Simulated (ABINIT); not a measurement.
Write the native input for ABINIT 10.8.3 (patched build) that does the following.

| Quantity | Value |
| --- | --- |
| Task | single point |
| Functional | PBEsol |
| Potentials or basis | PseudoDojo NC SR PBEsol v0.4.1 standard |
| Cutoff | 1197 eV |
| k mesh | 7 × 7 × 7 |
| Occupations | fermi-dirac, width 0.05 eV |
| Spin | no spin polarisation |

The system is TiRh3.

```
CELL_PARAMETERS angstrom
3.82200 0.00000 0.00000
0.00000 3.82200 0.00000
0.00000 0.00000 3.82200
ATOMIC_POSITIONS crystal
Rh 0.50116 0.48736 0.00175
Rh 0.49646 0.00331 0.49787
Rh 0.99267 0.49497 0.50336
Ti 0.99757 0.99726 0.00407
```

The cell isn't the ideal one: atoms moved at random, drawn with an rms of 0.05 Å.

The input as run:

run.abi

```
# Pseudopotentials
pp_dirpath "./"
pseudos "Rh.upf, Ti.upf"

# Structure
acell 3*1.0 Angstrom
rprim
     3.8220000000     0.0000000000     0.0000000000
     0.0000000000     3.8220000000     0.0000000000
     0.0000000000     0.0000000000     3.8220000000
ntypat 2
znucl 45 22
natom 4
typat 1 1 1 2
xred
     0.5011620000     0.4873620000     0.0017490000
     0.4964570000     0.0033100000     0.4978700000
    -0.0073280000     0.4949750000     0.5033580000
    -0.0024260000    -0.0027370000     0.0040740000
chkprim 0
chksymtnons 0
tolsym 1.0e-6

# Plane-wave basis
ecut 44.0

# k points
kptopt 1
ngkpt 7 7 7
nshiftk 1
shiftk 0.0 0.0 0.0

# Exchange and correlation
ixc -116133

# Bands and occupations
nband 38
occopt 3
tsmear 0.05 eV

# SCF cycle
nstep 100
tolvrs 1.0e-10

# Output
iomode 3
prtwf 0
prtden 0
prteig 0
prtebands 0
```

Potentials or basis: PseudoDojo NC SR PBEsol v0.4.1 standard.

Run with:

```bash
$ mpirun --bind-to none -np 4 abinit run.abi > log 2>&1
```

It gave:

The pressure is -3.8 GPa and the largest force is 0.515 eV/Å. The band gap on the k mesh is none (metal or under the smearing width). The valence electrons inside the program's atomic spheres are Rh 14.08; Ti 9.48.

It took 4 min on 4 MPI ranks on AMD EPYC 9R45 96-Core Processor (Zen 5), on a shared host, peak memory 0.84 GiB a rank.
